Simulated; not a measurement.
Input and command of a calculation (plane waves; scalar-relativistic PAW potentials unless the input names others):

```yaml
crystal:
  lattice:
    - [5.0830036552, 0.0, -0.0001787476]
    - [0.0, 3.1510559615, 0.0]
    - [-0.0035781495, 0.0, 5.4553981688]
  atoms:
    - { symbol: Al, position: [0.5001730937, 0.5, 0.1672992374] }
    - { symbol: Al, position: [0.0006527181, 0.5, 0.8350343132] }
    - { symbol: Al, position: [0.0009449671, 0.0, 0.3314836933] }
    - { symbol: Ga, position: [0.4576742368, 0.0673209353, 0.6662189564] }
    - { symbol: "N", position: [0.1100961161, 0.0, 0.6662733443] }
    - { symbol: "N", position: [0.1228290361, 0.5, 0.1671683463] }
    - { symbol: "N", position: [0.6258355402, 0.5, 0.841234153] }
    - { symbol: "N", position: [0.6236596923, 0.0, 0.3252875887] }
basis:
  ecutwfc: 420
kpoints:
  mp_grid: { grid: [6, 8, 4] }
hamiltonian:
  xc: pbe
scf:
  occupations: { method: methfessel_paxton, width: 0.05 }
output:
  forces: true
  eigenvalues: true
  stress: true
```

```bash
dft run input.yaml --threads 2 --pin off --max-ram 5120MiB --backend cpu --events-out ev --progress --plain --runs-dir out
```

Abridged log:
```
Pseudopotentials: kind: paw
Pseudopotential: Al, paw, valence charge 3, recommended cutoff 420 eV (normal)
Pseudopotential: Ga, paw, valence charge 13, recommended cutoff 420 eV (normal)
Pseudopotential: N, paw, valence charge 5, recommended cutoff 420 eV (normal)
Functional definition: PBE
Crystal: 8 atoms, lattice volume = 87.378 Å³
Basis set: ecut = 420 eV, 1701 PW (Γ), exchange–correlation on 72×48×80 points (8 copies of the dense FFT grid, shifted against one another)
Bands: 29, of which v1, the nominal top of the filled ones, is band 21 counted from 1 (20 counted from 0)
Symmetry: 1 space group operations
Space group: P1 (ITA 1), of the structure as read, at distance tolerance 4.4e-5 Å
k-points: 100 of 192 (time reversal used)
Initial density: superposition of atomic densities (neutral atoms: chi_scale 0, normalization atom), corrected by the library's trained network
Initial wavefunctions: pseudopotential atomic-orbital guess
Functional: x = pbe(κ = 0.804, μ = 0.21951497), c = pbe(β = 0.06672455)
SCF iter   1: F=—  HF=-6939.983670 eV  |F-HF|=—  |Δ(HF+E_count)|=         —  Δρ=1.52e-3  dr2=2.81e-3  ethr=1.77e-3  ⟨swp⟩=6.6  Hψ=14522  notcnv=0  defer=25
SCF iter   2: F=—  HF=-6939.983923 eV  |F-HF|=—  |Δ(HF+E_count)|=   2.53e-4  S|Δr|=    0.00e0  Δρ=8.30e-4  dr2=5.54e-4  ethr=6.69e-6  ⟨swp⟩=2.1  Hψ=5545  notcnv=0  defer=51
SCF iter   3: F=—  HF=-6939.984005 eV  |F-HF|=—  |Δ(HF+E_count)|=   8.15e-5  S|Δr|=    0.00e0  Δρ=3.30e-4  dr2=1.56e-4  ethr=1.32e-6  ⟨swp⟩=2.3  Hψ=4627  notcnv=0  defer=7
automatic band count: iteration 3 solves 28 bands in place of 29: the levels show a gap, and the empty bands left out lie too high to hold charge; the band table lists the bands solved (type scf.n_extra_bands for more)
SCF iter   4: F=—  HF=-6939.983999 eV  |F-HF|=—  |Δ(HF+E_count)|=   5.54e-6  S|Δr|=    0.00e0  Δρ=7.84e-5  dr2=7.13e-6  ethr=3.71e-7  ⟨swp⟩=2.0  Hψ=3813  notcnv=0  defer=7
SCF iter   5: F=—  HF=-6939.983650 eV  |F-HF|=—  |Δ(HF+E_count)|=   3.49e-4  S|Δr|=    0.00e0  Δρ=4.41e-5  dr2=1.52e-6  ethr=1.70e-8  ⟨swp⟩=2.0  Hψ=4614  notcnv=0  defer=7
SCF iter   6: F=—  HF=-6939.983650 eV  |F-HF|=—  |Δ(HF+E_count)|=   8.38e-8  S|Δr|=    0.00e0  Δρ=1.26e-5  dr2=1.22e-7  ethr=3.62e-9  ⟨swp⟩=2.0  Hψ=4566  notcnv=0  defer=7
SCF iter   7: F=-6939.983650 eV  HF=-6939.983650 eV  |F-HF|=4.39e-9  |Δ(HF+E_count)|=   6.96e-9  S|Δr|=    0.00e0  Δρ=4.87e-6  dr2=1.45e-8  ethr=2.38e-10  ⟨swp⟩=7.3  Hψ=10972  notcnv=0
SCF 1 converged in 7 iterations: F = -6939.983650 eV  dr2 = 1.45e-8
SCF converged after 7 iterations
Stability not checked: this state was not tested for a lower state beside it, because cold or Methfessel-Paxton smearing, or corrected tetrahedra, fill the levels in a way that the test cannot read (fill_not_monotonic; see scf.lower_state_search)
Free energy (F): -6939.983650 eV
Harris-Foulkes:  -6939.983650 eV  (|F-HF|=4.39e-9)
Internal energy: -6939.983650 eV  (E = F + TS)
E sigma→0 (E₀):  -6939.983650 eV
Fermi energy:    9.486353 eV
Step filling:    the computed levels leave a gap of 2.8275 eV = 56.6 smearing widths at the electron count; against every level under it full and every level over it empty, smearing changes F+E_penalty+E_count by +0.00e0 meV and its σ→0 estimate by +0.00e0 meV
--- Forces (eV/Å), atoms counted from 1 ---
  atom   1  Al     0.44286868     0.12300921    -0.12648138
  atom   2  Al    -1.19407511     0.13804485     0.27737185
  atom   3  Al    -0.70220333    -0.02097009    -0.24303159
  atom   4  Ga     4.55133827    -1.60609464    -0.37292905
  atom   5  N     -2.40931854    -0.06308172    -0.04682168
  atom   6  N     -0.00347374     0.00010355     0.02642696
  atom   7  N     -0.29200287     1.21902144     0.04119188
  atom   8  N     -0.39318606     0.20998480     0.44427210
--- Stress (GPa, compression-positive) ---
        7.454462       2.333345       0.569457
        2.333347      -0.043514       1.421666
        0.569436       1.421665      -0.485457
  P = ⅓ Tr σ = 2.3085 GPa (23.085 kbar)
```

Apart from outputs and empty bands, the input differs from a reference run on usual settings in scf.occupations.method: "gaussian" → "methfessel_paxton". The reference, at the same geometry (not necessarily relaxed), gave pressure 2.31 GPa, largest force 4.841 eV/Å, gap on the mesh 2.83 eV. This run converged in 7 SCF iterations (reference: 7) with an energy at zero smearing within 0.01 meV/atom of the reference's, pressure 2.31 GPa, largest force 4.841 eV/Å, gap on the mesh 2.83 eV.

Time: 9.7 s on 2 threads of Intel(R) Xeon(R) Processor @ 2.70GHz, on a shared host, peak memory 0.49 GiB.